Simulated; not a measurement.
Cell and atoms are relaxed with the symmetry kept. Start:

```cif
data_structure
_symmetry_space_group_name_H-M 'P 1'
_symmetry_Int_Tables_number 1
_cell_length_a 4.5656
_cell_length_b 4.5656
_cell_length_c 10.5641
_cell_angle_alpha 90.000
_cell_angle_beta 90.000
_cell_angle_gamma 90.000
_cell_volume 220.21
loop_
_atom_site_label
_atom_site_type_symbol
_atom_site_fract_x
_atom_site_fract_y
_atom_site_fract_z
_atom_site_occupancy
Ca1 Ca 0.00000 0.50000 0.74663 1
Ca2 Ca 0.50000 0.00000 0.25337 1
Mn1 Mn 0.00000 0.00000 0.00000 1
Mn2 Mn 0.50000 0.50000 0.00000 1
Bi1 Bi 0.00000 0.00000 0.50000 1
Bi2 Bi 0.50000 0.50000 0.50000 1
Bi3 Bi 0.00000 0.50000 0.15823 1
Bi4 Bi 0.50000 0.00000 0.84177 1
```

All numbers below come from an electronic-structure code, DFT LDA, scalar-relativistic, plane waves, PAW.

Plane waves to 420 eV, a k mesh through Γ of 8×8×4 on the computed 8-atom cell and Gaussian smearing (0.10 eV); collinear spin from starting moments 0 0 4.12 4.12 0 0 0 0 μB.

Task: What does it relax to?

Result: The volume goes down by 2.92 Å³/atom to 24.60 Å³/atom, and the energy falls by 51.8 meV/atom. The cell ends with a moment of 6.56 μB (only this magnetic start was tried). Final structure:
```
Ca Mn Bi
1.0
     4.42664    0.00000    0.00000
     0.00000    4.42664    0.00000
     0.00000    0.00000   10.04449
Ca Mn Bi
2 2 4
Direct
  0.00000 0.50000 0.75085
  0.50000 0.00000 0.24915
  0.00000 0.00000 0.00000
  0.50000 0.50000 0.00000
  0.00000 0.00000 0.50000
  0.50000 0.50000 0.50000
  0.00000 0.50000 0.15489
  0.50000 0.00000 0.84511
```

Course of the relaxation (steps run on the plane waves of an earlier cell, and the basis is chosen afresh near the end, so energy and pressure can step there; trial steps that raised the energy were taken back; energies are free energies):

```tsv
step	E − E_final (meV/atom)	largest force component (eV/Å)	P (GPa)	V (Å³/atom)
1	51.8	0.501	-4.84	27.53
2	4.1	0.134	1.09	24.27
3	0.0	0.059	-0.13	24.67
4	-0.4	0.003	-0.02	24.60
5	0.0	0.003	-0.02	24.60
```

The state reached may not be the lowest one. Spin-orbit coupling is left out, which matters for the bands of heavy elements. The program reads another magnetic order as possibly lower. Only parallel moments were tried here.

Cost: 1 run of about 7.8 core-minutes, on Arm Neoverse V2 (shared hosts).